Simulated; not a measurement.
# CuO (P1): further runs

Runs on CuO. Level: LDA+U. Tasks: band structure.

Everything below comes from runs of the program. Logs are shortened: lines on timing, memory, paths and dates and some standing lists are left out, and cuts for length are marked.

## (1) The cell of the first run

The typed cell holds 8 atoms: a = 2.900 Å, b = 5.544 Å, c = 5.643 Å, α = 113.11°, β = 101.64°, γ = 92.01°.

## (2) Band structure, LDA+U (a zone-boundary wave of random shape, sigma 0.4 Å)

Contents of input.yaml:

```yaml
crystal:
  lattice:
    - [2.34185, -1.7113, 0.0]
    - [-1.49182, -1.7113, -5.05787]
    - [2.34185, 5.1339, 0.0]
  atoms:
    - { symbol: Cu, position: [0.32132716, 0.95657656, 0.29054178] }
    - { symbol: Cu, position: [0.67867284, 0.04342344, 0.70945822] }
    - { symbol: Cu, position: [0.3225567, 0.52186451, 0.68364633] }
    - { symbol: Cu, position: [0.6774433, 0.47813549, 0.31635367] }
    - { symbol: O, position: [0.41767164, 0.70732048, 0.00989985] }
    - { symbol: O, position: [0.41392836, 0.79267952, 0.65850015] }
    - { symbol: O, position: [0.22493959, 0.34816805, 0.07342398] }
    - { symbol: O, position: [0.94346041, 0.15183195, 0.25817602] }
hamiltonian:
  xc: lda
  pseudopotentials: { kind: paw }
  hubbard: { sites: [{ species: Cu, l: d, u_eff: 3.0 }] }
kpoints:
  mp_grid: { grid: [9, 5, 5] }
  band_path:
    path:
      - [[0.5, 0.0, 0.0], [0.0, 0.0, 0.0], [0.0, -0.5, 0.0]]
      - [[0.5, -0.5, 0.0], [0.0, 0.0, 0.0], [0.0, 0.5, -0.5]]
      - [[0.5, 0.5, -0.5], [0.0, 0.0, 0.0], [0.0, 0.0, -0.5]]
      - [[0.5, 0.0, -0.5], [0.0, 0.0, 0.0]]
    npoints: 10
scf:
  occupations: { method: fermi_dirac, width: 0.05 }
  n_extra_bands: 20
output:
  forces: true
  stress: true
  eigenvalues: true
  fatbands: false
```

Potentials or basis: built-in PAW.

Run with:

```sh
$ dft run input.yaml --threads 4 --pin off --max-ram 11264MiB --backend cpu --events-out ev --progress --plain --runs-dir out
```

Output:

```text
Warning: RAYON_NUM_THREADS=4 ignored (pool sized by the plan → 4); use --threads N
Cu: projections on atomic orbitals take those of the free atom [Ne] 3s2 3p6 3d10 4s1, of charge +0.00 (hamiltonian.pseudopotentials.projection_atoms); the dataset's partial waves leave at most 2.0e-6 of an orbital's norm unspanned inside its sphere
O: projections on atomic orbitals take those of the free atom [He] 2s2 2p4, of charge +0.00 (hamiltonian.pseudopotentials.projection_atoms); the dataset's partial waves leave at most 1.9e-8 of an orbital's norm unspanned inside its sphere
scf.n_extra_bands = 20 over 50 filled bands (N_el = 100.0): the run solves 70 bands
Engine: dft, aarch64-unknown-linux-gnu
Pseudopotentials: kind: paw
Pseudopotential: Cu, paw, valence charge 19, recommended cutoff 420 eV (normal), Cu.paw
Pseudopotential: O, paw, valence charge 6, recommended cutoff 420 eV (normal), O.paw
Functional definition: SPW92
  exchange = slater_x
  correlation = pw_c
Crystal: 8 atoms, lattice volume = 81.080 Å³
Basis set: ecut = 420 eV, 1587 PW (Γ)
Bands: 70, of which v1, the nominal top of the filled ones, is band 50 counted from 1 (49 counted from 0)
Symmetry: 1 space group operations
Space group: P1 (ITA 1), of the structure as read, at distance tolerance 4.3e-5 Å
k-points: 113 of 225 (time reversal used)
Non-local potential: Cu, projectors of the file, l = 0: 3, l = 1: 2, l = 2: 3, l = 3: 1
Non-local potential: O, projectors of the file, l = 0: 2, l = 1: 2, l = 2: 1
PAW form: soft (Blöchl's): semilocal exchange-correlation on the pseudo side does not see the compensation charge
PAW frozen core: Cu, regenerated for the run's functional, and the local potential with it (the file was generated under x = pbe(κ = 0.804, μ = 0.2195149727645171), c = pbe(β = 0.06672455060314922))
PAW frozen core: O, regenerated for the run's functional, and the local potential with it (the file was generated under x = pbe(κ = 0.804, μ = 0.2195149727645171), c = pbe(β = 0.06672455060314922))
PAW one-centre angular grid: Cu, 590 points (default); XC on 64 Gauss nodes
PAW one-centre angular grid: O, 110 points (default); XC on 64 Gauss nodes
Initial density: superposition of atomic densities (chi_scale 0.1, normalization cell, long waves of neutral atoms under a Hubbard term (reshape's long-wave potential 0.33 eV rms, cloud 1.98 Å wide))
Initial wavefunctions: pseudopotential atomic-orbital guess
Functional: x = slater, c = lda
SCF iter   1: F=—  HF=-28426.341959 eV  |F-HF|=—  |Δ(HF+E_count)|=         —  Δρ=1.11e-1  dr2=1.31e1  ethr=3.10e-3  ⟨swp⟩=5.7  Hψ=28526  notcnv=0  defer=156
preconditioner: auto → LDOS  [metal: Δε(μ)=0.009 eV  Ē_g=16.754 eV  σ=0.050 eV  W_gap=0.05  n_scr=34 (ndim 8)  ℏωp=34.0 eV  f_vac=0.012  D(μ)=4.04/eV (n_scr^D=38)  β→1.0]
SCF iter   2: F=—  HF=-28428.459005 eV  |F-HF|=—  |Δ(HF+E_count)|=    2.12e0  Δρ=3.00e-1  dr2=6.18e1  ethr=3.10e-3  ⟨swp⟩=3.0  Hψ=16052  notcnv=0  defer=1407  recentre
SCF iter   3: F=—  HF=-28426.030489 eV  |F-HF|=—  |Δ(HF+E_count)|=    2.43e0  Δρ=9.26e-2  dr2=8.17e0  ethr=3.10e-3  ⟨swp⟩=2.6  Hψ=15848  notcnv=0  defer=1362
SCF iter   4: F=—  HF=-28425.337622 eV  |F-HF|=—  |Δ(HF+E_count)|=   6.93e-1  Δρ=5.93e-2  dr2=3.32e0  ethr=3.10e-3  ⟨swp⟩=2.0  Hψ=9891  notcnv=0  defer=1413
SCF iter   5: F=—  HF=-28424.967317 eV  |F-HF|=—  |Δ(HF+E_count)|=   3.70e-1  Δρ=2.42e-2  dr2=3.15e-1  ethr=3.10e-3  ⟨swp⟩=2.0  Hψ=7237  notcnv=0  defer=1413
SCF iter   6: F=—  HF=-28424.974435 eV  |F-HF|=—  |Δ(HF+E_count)|=   7.12e-3  Δρ=1.84e-2  dr2=1.79e-1  ethr=3.15e-4  ⟨swp⟩=2.8  Hψ=14062  notcnv=0  defer=1399
SCF iter   7: F=—  HF=-28424.981549 eV  |F-HF|=—  |Δ(HF+E_count)|=   7.11e-3  Δρ=1.05e-2  dr2=5.70e-2  ethr=1.79e-4  ⟨swp⟩=2.0  Hψ=9946  notcnv=0  defer=1399
SCF iter   8: F=—  HF=-28424.978899 eV  |F-HF|=—  |Δ(HF+E_count)|=   2.65e-3  Δρ=7.47e-3  dr2=3.25e-2  ethr=5.70e-5  ⟨swp⟩=1.9  Hψ=7508  notcnv=0  defer=1397
SCF iter   9: F=—  HF=-28424.977263 eV  |F-HF|=—  |Δ(HF+E_count)|=   1.64e-3  Δρ=5.49e-3  dr2=1.53e-2  ethr=3.25e-5  ⟨swp⟩=2.6  Hψ=8992  notcnv=0  defer=1397
SCF iter  10: F=—  HF=-28424.975990 eV  |F-HF|=—  |Δ(HF+E_count)|=   1.27e-3  Δρ=2.73e-3  dr2=2.25e-3  ethr=1.53e-5  ⟨swp⟩=1.4  Hψ=8009  notcnv=0  defer=1396
SCF iter  11: F=—  HF=-28424.976181 eV  |F-HF|=—  |Δ(HF+E_count)|=   1.91e-4  Δρ=1.83e-3  dr2=8.80e-4  ethr=2.25e-6  ⟨swp⟩=2.5  Hψ=11186  notcnv=0  defer=1396
SCF iter  12: F=—  HF=-28424.976149 eV  |F-HF|=—  |Δ(HF+E_count)|=   3.18e-5  Δρ=8.54e-4  dr2=3.62e-4  ethr=8.80e-7  ⟨swp⟩=1.2  Hψ=7097  notcnv=0  defer=1396
SCF iter  13: F=—  HF=-28424.976140 eV  |F-HF|=—  |Δ(HF+E_count)|=   8.83e-6  Δρ=8.31e-4  dr2=3.15e-4  ethr=3.62e-7  ⟨swp⟩=2.0  Hψ=11423  notcnv=0  defer=1396
SCF iter  14: F=—  HF=-28424.976103 eV  |F-HF|=—  |Δ(HF+E_count)|=   3.69e-5  Δρ=4.52e-4  dr2=9.27e-5  ethr=3.15e-7  ⟨swp⟩=2.1  Hψ=8569  notcnv=0  defer=1392
SCF iter  15: F=—  HF=-28424.976091 eV  |F-HF|=—  |Δ(HF+E_count)|=   1.20e-5  Δρ=3.18e-4  dr2=5.18e-5  ethr=9.27e-8  ⟨swp⟩=2.8  Hψ=10279  notcnv=0  defer=1392
SCF iter  16: F=—  HF=-28424.976085 eV  |F-HF|=—  |Δ(HF+E_count)|=   6.44e-6  Δρ=1.94e-4  dr2=1.94e-5  ethr=5.18e-8  ⟨swp⟩=1.0  Hψ=6558  notcnv=0  defer=1392
SCF iter  17: F=—  HF=-28424.976083 eV  |F-HF|=—  |Δ(HF+E_count)|=   1.88e-6  Δρ=1.81e-4  dr2=1.84e-5  ethr=1.94e-8  ⟨swp⟩=2.0  Hψ=9020  notcnv=0  defer=1392
SCF iter  18: F=—  HF=-28424.976080 eV  |F-HF|=—  |Δ(HF+E_count)|=   2.28e-6  Δρ=1.05e-4  dr2=6.07e-6  ethr=1.84e-8  ⟨swp⟩=2.3  Hψ=9480  notcnv=0  defer=1392
SCF iter  19: F=—  HF=-28424.976080 eV  |F-HF|=—  |Δ(HF+E_count)|=   4.67e-7  Δρ=6.31e-5  dr2=1.70e-6  ethr=6.07e-9  ⟨swp⟩=1.0  Hψ=6533  notcnv=0  defer=1392
SCF iter  20: F=—  HF=-28424.976080 eV  |F-HF|=—  |Δ(HF+E_count)|=   3.46e-8  Δρ=5.86e-5  dr2=1.59e-6  ethr=1.70e-9  ⟨swp⟩=2.0  Hψ=9502  notcnv=0  defer=1392
SCF iter  21: F=—  HF=-28424.976080 eV  |F-HF|=—  |Δ(HF+E_count)|=   2.10e-7  Δρ=2.85e-5  dr2=3.20e-7  ethr=1.59e-9  ⟨swp⟩=1.0  Hψ=6510  notcnv=0  defer=1392
SCF iter  22: F=-28424.976080 eV  HF=-28424.976080 eV  |F-HF|=5.10e-8  |Δ(HF+E_count)|=   5.13e-8  Δρ=1.27e-5  dr2=6.98e-8  ethr=1.00e-10  ⟨swp⟩=7.8  Hψ=39144  notcnv=0
SCF 1 converged in 22 iterations: F = -28424.976080 eV  dr2 = 6.98e-8
NSCF: frozen V_eff on 74 k-points
SCF converged after 22 iterations
Free energy (F): -28424.976080 eV
Harris-Foulkes:  -28424.976080 eV  (|F-HF|=5.10e-8)
Internal energy: -28424.938967 eV  (E = F + TS)
E sigma→0 (E₀):  -28424.957523 eV
Entropy (-TS):   -0.037113 eV (-4.639 meV/atom)
Fermi energy:    11.347752 eV
--- Per-component energies (eV) ---
  E_band       = -1816.987198
  E_kinetic    = 1900.615238
  E_local      = -20431.045647  (includes V_loc(G=0)·N_el)
  E_nonlocal   = 1798.726883
  E_hartree    = 8876.815309
  E_xc         = -643.861827
  E_vxc        = -831.832050  (∫ρ·V_xc dr)
  E_hubbard    = 2.642925  (on-site DFT+U / exact-exchange correction)
  E_vhub       = -51.755891  (the Hubbard potential's part of the band-sum identity)
  E_paw        = -6963.014029  (= ΣΔE_a)
  E_vpaw       = -1955.347896  (= ΣTr[D̂ρ^β])
  E_aug_tail   = 0.010714  (compensation charges beyond the density's cutoff)
  E_ewald      = -12968.014858
  E_core_change = 2.186326  (= ΣΔE_core)
  E_smearing   = -0.037113  (= −TS)
  E_closure    = -0.000000  (closes the sum)
  Σ components = -28424.976080   (vs F -28424.976080, Δ=0.00e0)
--- Forces (eV/Å), atoms counted from 1 ---
  atom   1  Cu     3.31275056    -0.65985011     2.49679977
  atom   2  Cu     5.05217365    -5.11253364   -13.62392813
  atom   3  Cu     0.29909704     2.03675720     7.65479174
  atom   4  Cu     4.99463844     0.03278947    -2.75825854
  atom   5  O      1.85880738     1.98337596     0.95981010
  atom   6  O     -5.41202479     1.57464205     6.50451750
  atom   7  O     -6.50912529    -1.41363476     2.36574125
  atom   8  O     -3.59616161     1.55842759    -3.59952587
  max |Σ_I F_I| component: 1.55e-4 eV/Å
--- Stress (GPa, compression-positive) ---
       34.606139       1.664542      -2.388626
        1.664548      25.463137      19.398816
       -2.388627      19.398823      63.378614
  P = ⅓ Tr σ = 41.1493 GPa (411.493 kbar)
--- Band table (eV; the first three rows and the last of 113) ---
  k-point 0: bands = ["-100.6211", "-100.2118", "-99.9385", "-99.9225", "-58.7152", "-58.5380", "-58.3595", "-58.2924", "-58.1441", "-58.1028", "-58.0243", "-57.7738", "-57.6923", "-57.6648", "-57.5022", "-57.4565", "-8.9893", "-8.2977", "-6.7580", "-6.3112", "2.4537", "3.4297", "3.7136", "4.4392", "4.6392", "4.8772", "4.9738", "5.4121", "6.0593", "6.2661", "6.5964", "6.7442", "6.9193", "7.1094", "7.2119", "7.3277", "7.7592", "7.9308", "8.0484", "8.2536", "8.3268", "8.6190", "8.9135", "9.4765", "9.7992", "10.4682", "10.6842", "10.8853", "11.0650", "11.4061", "11.5442", "11.7957", "12.0297", "15.8133", "16.2162", "18.3788", "19.8074", "20.9891", "21.2529", "24.4173", "24.5361", "25.2977", "26.4716", "26.6064", "27.5402", "28.3187", "29.1875", "29.4577", "30.1128", "30.5569"]
  k-point 1: bands = ["-100.6210", "-100.2117", "-99.9385", "-99.9224", "-58.7152", "-58.5380", "-58.3595", "-58.2925", "-58.1441", "-58.1028", "-58.0242", "-57.7738", "-57.6923", "-57.6648", "-57.5022", "-57.4566", "-8.9426", "-8.3388", "-6.7815", "-6.3060", "2.4725", "3.4096", "3.7579", "4.3598", "4.5624", "4.9257", "5.0911", "5.4799", "6.0678", "6.2714", "6.5825", "6.7020", "7.0045", "7.0773", "7.1890", "7.3978", "7.7837", "7.9270", "8.0244", "8.2300", "8.2761", "8.6890", "8.8892", "9.2949", "9.7083", "10.4850", "10.5826", "10.8799", "11.0576", "11.2965", "11.5571", "11.9522", "12.3080", "15.6603", "16.1754", "18.2803", "19.9205", "20.7109", "21.9927", "23.9002", "24.3427", "25.3990", "26.1324", "27.1284", "27.6349", "28.4456", "28.6894", "29.4802", "30.0319", "30.3881"]
  k-point 2: bands = ["-100.6209", "-100.2116", "-99.9383", "-99.9223", "-58.7152", "-58.5380", "-58.3595", "-58.2925", "-58.1441", "-58.1028", "-58.0242", "-57.7738", "-57.6923", "-57.6649", "-57.5022", "-57.4566", "-8.8475", "-8.4249", "-6.8174", "-6.2996", "2.5007", "3.4353", "3.7848", "4.0933", "4.7090", "5.0362", "5.1193", "5.5326", "6.1104", "6.3426", "6.5634", "6.7334", "6.9767", "7.0902", "7.2297", "7.4391", "7.8017", "7.8530", "7.9939", "8.1326", "8.2687", "8.6662", "8.8826", "9.0940", "9.6602", "10.4095", "10.5416", "10.8511", "11.0418", "11.0902", "11.6028", "12.1189", "12.9629", "15.0659", "16.2137", "18.1509", "20.0648", "20.9442", "22.5152", "23.6589", "24.0515", "24.8836", "26.1532", "27.0794", "27.6181", "28.5318", "29.0010", "29.4396", "30.0678", "30.4749"]
  k-point 112: bands = ["-100.6206", "-100.2109", "-99.9377", "-99.9220", "-58.7144", "-58.5369", "-58.3652", "-58.2943", "-58.1607", "-58.1032", "-58.0231", "-57.7803", "-57.6914", "-57.6648", "-57.5095", "-57.4653", "-8.5139", "-7.7665", "-6.7541", "-6.0675", "2.5044", "3.5075", "3.8071", "3.9056", "4.1208", "4.5625", "5.0278", "5.8022", "5.8705", "6.1817", "6.2700", "6.8004", "7.0432", "7.1640", "7.3940", "7.7217", "7.9093", "8.1083", "8.2273", "8.2735", "8.4815", "8.6223", "8.8890", "9.2000", "9.5531", "9.8483", "10.1660", "10.4227", "10.7844", "11.1889", "11.5823", "11.9387", "13.9637", "15.5988", "16.5135", "17.5908", "19.3424", "19.5411", "21.0297", "22.1010", "22.4436", "23.7789", "24.5231", "26.2207", "26.4749", "27.4830", "27.6538", "28.5783", "29.4488", "29.9559"]
Occupation matrices written to <dir>
```

Run time: 48 s. Hardware: 4 threads of Arm Neoverse V2, shared host; peak memory 0.87 GiB.

Results:

| Quantity | Value |
| --- | --- |
| Free energy | -28424.9761 eV |
| Pressure | 41.1 GPa |
| Largest force | 15.404 eV/Å |
| Band gap on the k mesh | none (metal or under the smearing width) |

Forces on the atoms (eV/Å):
```
Cu    3.313  -0.660   2.497
Cu    5.052  -5.113 -13.624
Cu    0.299   2.037   7.655
Cu    4.995   0.033  -2.758
O     1.859   1.983   0.960
O    -5.412   1.575   6.505
O    -6.509  -1.414   2.366
O    -3.596   1.558  -3.600
```

Stress tensor (GPa, compression positive):
```
34.61  1.66 -2.39
 1.66 25.46 19.40
-2.39 19.40 63.38
```

Levels at the corners of the path, in eV from the Fermi level:
```tsv
point	band 47	band 48	band 49	band 50	band 51	band 52	band 53	band 54
X	-1.30	-0.73	-0.63	-0.32	-0.04	0.75	2.98	4.35
Γ	-0.66	-0.46	-0.28	0.06	0.20	0.45	0.68	4.47
Y	-1.00	-0.47	-0.38	0.14	0.38	0.62	1.52	2.49
L	-1.33	-0.77	-0.57	-0.15	0.44	0.83	2.73	4.31
Γ	-0.66	-0.46	-0.28	0.06	0.20	0.45	0.68	4.47
Z	-0.78	-0.77	-0.57	-0.38	-0.05	0.58	1.82	2.44
N	-1.06	-1.02	-0.66	-0.34	0.06	0.54	3.12	4.48
Γ	-0.66	-0.46	-0.28	0.06	0.20	0.45	0.68	4.47
M	-0.82	-0.50	-0.33	-0.26	0.26	0.79	1.77	3.56
R	-1.26	-0.99	-0.47	-0.38	-0.09	0.42	2.54	4.42
Γ	-0.66	-0.46	-0.28	0.06	0.20	0.45	0.68	4.47
```

Eigenvalues of the final occupation matrices:
```csv
site,spin,trace,eigenvalues
site 1,1,4.73,0.88 0.93 0.96 0.97 0.99
site 2,1,4.79,0.87 0.96 0.98 0.99 1.00
site 3,1,4.74,0.81 0.97 0.98 0.99 0.99
site 4,1,4.76,0.85 0.96 0.97 0.99 0.99
```

Caveat: the pressure on the cell as given is tens of GPa; the pressure holds a Pulay correction of +0.9 GPa for the finite cutoff; the run has no spin polarisation; U without spin polarisation on a metal has little footing; the PAW data sets come from PBE, with cores solved anew for the run's functional, which leaves a small shift of forces and pressure; forces of over 1 eV/Å show positions far from the minimum, so gaps and moduli don't describe the material at rest.

(Continued in part 2 of 3.)
